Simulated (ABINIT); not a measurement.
Wanted: the native input for an ABINIT 10.8.3 (patched build) run.

- Task: band structure
- Functional: LDA-PZ
- Potentials or basis: JTH PAW LDA v2.0
- Cutoff: 544 eV
- k mesh: 8 × 8 × 8
- Occupations: fermi-dirac, width 0.05 eV
- Spin: spin-orbit coupling, no magnetisation
- Fine-grid cutoff: 1088.46 eV

The system is AlAs.

```
As Al
1.0
     0.00000    2.83040    2.83040
     2.83040    0.00000    2.83040
     2.83040    2.83040    0.00000
As Al
1 1
Direct
  0.75000 0.75000 0.75000
  0.00000 0.00000 0.00000
```

These files were run (other wordings do the same):

run.abi

```
# Datasets: ground state, then fixed potential
ndtset 2

# Pseudopotentials
pp_dirpath "./"
pseudos "As.LDA_PW-JTH.xml, Al.LDA_PW-JTH.xml"

# Structure
acell 3*1.0
rprim
     0.0000000000     5.3486808231     5.3486808231
     5.3486808231     0.0000000000     5.3486808231
     5.3486808231     5.3486808231     0.0000000000
ntypat 2
znucl 33 13
natom 2
typat 1 2
xred
     0.7500000000     0.7500000000     0.7500000000
     0.0000000000     0.0000000000     0.0000000000

# Plane-wave basis
ecut 20.0
pawecutdg 40.0

# Exchange and correlation
ixc 2

# Bands and occupations
occopt 3
tsmear 0.05 eV

# Spin
nspinor 2
nspden 1
pawspnorb 1

# SCF cycle
nstep 100

# Output
iomode 3
prtwf 0
prteig 0
prtebands 0
prtden1 1

# Dataset 1
kptopt1 4
ngkpt1 8 8 8
nshiftk1 1
shiftk1 0.0 0.0 0.0
nband1 26
tolvrs1 1.0e-9

# Dataset 2: bands along G-X-W-K-G-L-U-W-L-K
iscf2 -2
getden2 1
nband2 34
nbdbuf2 2
tolwfr2 1.0e-12
kptopt2 -9
ndivsm2 6
prteig2 1
prtvol2 -3
kptbounds2
     0.0000000000     0.0000000000     0.0000000000
     0.5000000000     0.0000000000     0.5000000000
     0.5000000000     0.2500000000     0.7500000000
     0.3750000000     0.3750000000     0.7500000000
     0.0000000000     0.0000000000     0.0000000000
     0.5000000000     0.5000000000     0.5000000000
     0.6250000000     0.2500000000     0.6250000000
     0.5000000000     0.2500000000     0.7500000000
     0.5000000000     0.5000000000     0.5000000000
     0.3750000000     0.3750000000     0.7500000000
```

Potentials or basis: JTH PAW LDA v2.0.

The run is started by

```sh
$ abinit run.abi > log 2>&1
```

It gave:

```json
{
  "Pressure": "-1.3 GPa",
  "Band gap on the k mesh": "1.25 eV, indirect (least direct gap 1.74 eV)",
  "Band gap along the path": "1.25 eV, indirect (least direct gap 1.74 eV)",
  "Valence electrons inside the program's atomic spheres": "As 12.79; Al 0.76"
}
```

It took 5.6 min on 1 thread of Arm Neoverse V1, on a shared host, peak memory 0.22 GiB.
